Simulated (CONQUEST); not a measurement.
Wanted: the native input for a CONQUEST 1.3 run.

* Task: single point
* Functional: PBE
* Potentials or basis: PseudoDojo NC PBE, DZP, multi-site functions of range 5 bohr, grid cutoff 120 Ha
* k mesh: 7 × 7 × 5
* Occupations: fermi-dirac, width 0.05 eV
* Spin: no spin polarisation
* Solver: diagonalisation
* SCF tolerance: 1e-06

InP:

```
CELL_PARAMETERS angstrom
4.14435 0.00000 0.00000
0.00000 4.14435 0.00000
0.00000 0.00000 5.86100
ATOMIC_POSITIONS crystal
In 0.48776 0.50798 0.49967
In 0.98776 0.00798 0.99967
P 0.01585 0.50480 0.25067
P 0.51585 0.00480 0.75067
```

The cell isn't the ideal one: atoms moved at random, drawn with an rms of 0.05 Å.

The input as run:

Conquest_input

```
IO.Title InP
IO.Coordinates coords.dat
IO.FractionalAtomicCoords T
IO.Iprint 2
IO.Iprint_init 1
General.NumberOfSpecies 2
General.PseudopotentialType hamann
AtomMove.TypeOfRun static
AtomMove.FullStress T
Grid.GridCutoff 120
DM.SolutionMethod diagon
Diag.MPMesh T
Diag.GammaCentred T
Diag.MPMeshX 7
Diag.MPMeshY 7
Diag.MPMeshZ 5
Diag.kT 0.00183747
minE.SCTolerance 1e-6
Basis.MultisiteSF T
Multisite.LFD T
Multisite.Smear T
SC.MaxIters 100
IO.AtomChargeOutput T
%block ChemicalSpeciesLabel
1 114.820 In
2 30.970 P
%endblock
%block In
Atom.NumberOfSupports 9
Atom.MultisiteRange 5
Atom.LFDRange 5
%endblock
%block P
Atom.NumberOfSupports 4
Atom.MultisiteRange 5
Atom.LFDRange 5
%endblock
```

coords.dat

```
    7.8316918409     0.0000000000     0.0000000000
    0.0000000000     7.8316918409     0.0000000000
    0.0000000000     0.0000000000    11.0756848164
4
  0.4877620000   0.5079800000   0.4996690000 1 T T T
  0.9877620000   0.0079800000   0.9996690000 1 T T T
  0.0158505000   0.5048025000   0.2506695000 2 T T T
  0.5158505000   0.0048025000   0.7506695000 2 T T T
```

Potentials or basis: PseudoDojo NC PBE, DZP, multi-site functions of range 5 bohr, grid cutoff 120 Ha.

Run with:

```sh
$ Conquest
```

Results of the run:

```json
{
  "Pressure": "6.1 GPa",
  "Largest force": "1.105 eV/Å",
  "Band gap on the k mesh": "0.64 eV"
}
```

Caveat: multi-site functions contract the basis, which raises the energy a little and makes forces and stress less exact; spin-orbit coupling is left out, which moves the levels of the heavy elements; an odd mesh through Γ misses points on the zone boundary, where band edges often lie; the basis of atomic orbitals isn't converged, which shifts pressures, moduli and gaps.

It took 54 s on 1 thread of AMD EPYC 9R14 (Zen 4), with other jobs on the host, peak memory 0.76 GiB.
